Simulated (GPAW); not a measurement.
**YTl in GPAW: convergence with convergence criteria**

Input of the first run (convergence criteria density=0.001 energy=0.01 eigenstates=0.0001); the others differ in this setting and in those tied to it:

File run.py:

```python
from ase import Atoms
from ase.dft.bandgap import bandgap
from ase.io import write
from ase.units import GPa
from gpaw import GPAW, PW

atoms = Atoms(['Tl', 'Y'],
              cell=[[3.751, 0.0, 0.0],
                    [0.0, 3.751, 0.0],
                    [0.0, 0.0, 3.751]],
              scaled_positions=[[0.0, 0.0, 0.0],
                                [0.5, 0.5, 0.5]],
              pbc=True)

calc = GPAW(mode=PW(600),
            xc='PBE',
            kpts={'size': (7, 7, 7), 'gamma': True},
            occupations={'name': 'fermi-dirac', 'width': 0.05},
            nbands=23,
            convergence={'density': 0.001, 'energy': 0.01, 'eigenstates': 0.0001},
            maxiter=100,
            txt='gpaw.txt')
atoms.calc = calc
energy = atoms.get_potential_energy()
forces = atoms.get_forces()
stress = atoms.get_stress()
calc.write('gs.gpw')
write('result.traj', atoms)
print(f'Energy: {energy:.6f} eV')
print('Forces (eV/A):')
print(forces.round(4))
print('Stress (GPa):', (stress / GPa).round(3))
print('Fermi level:', round(calc.get_fermi_level(), 4), 'eV')
print(f'Gap: {bandgap(calc)[0]:.4f} eV, direct: {bandgap(calc, direct=True)[0]:.4f} eV')
```

Potentials or basis: GPAW PAW data sets (gpaw-data 1.2.1), pw.

Command:

```sh
$ OMP_NUM_THREADS=1 python run.py
```

Hardware: 1 thread of Arm Neoverse V1 (shared host).

```tsv
convergence criteria	energy less the tightest run, at zero smearing (meV/atom)	SCF cycles	CPU time (s)	peak memory (GiB)
density=0.001 energy=0.01 eigenstates=0.0001	0.01	6	12	0.16
default	0.00	9	17	0.16
density=1e-05 energy=1e-05	0.00	10	17	0.16
density=1e-05 forces=0.0001	0.00	11	18	0.16
density=1e-06 energy=1e-06 eigenstates=1e-10	0.00	11	21	0.16
```

Against the tightest run, the energy stays within 1 meV/atom from density=0.001 energy=0.01 eigenstates=0.0001 on. The tightest run that finished is the yardstick and may itself not be fully converged.

The run has no spin-orbit coupling, so splittings on Tl are missing.
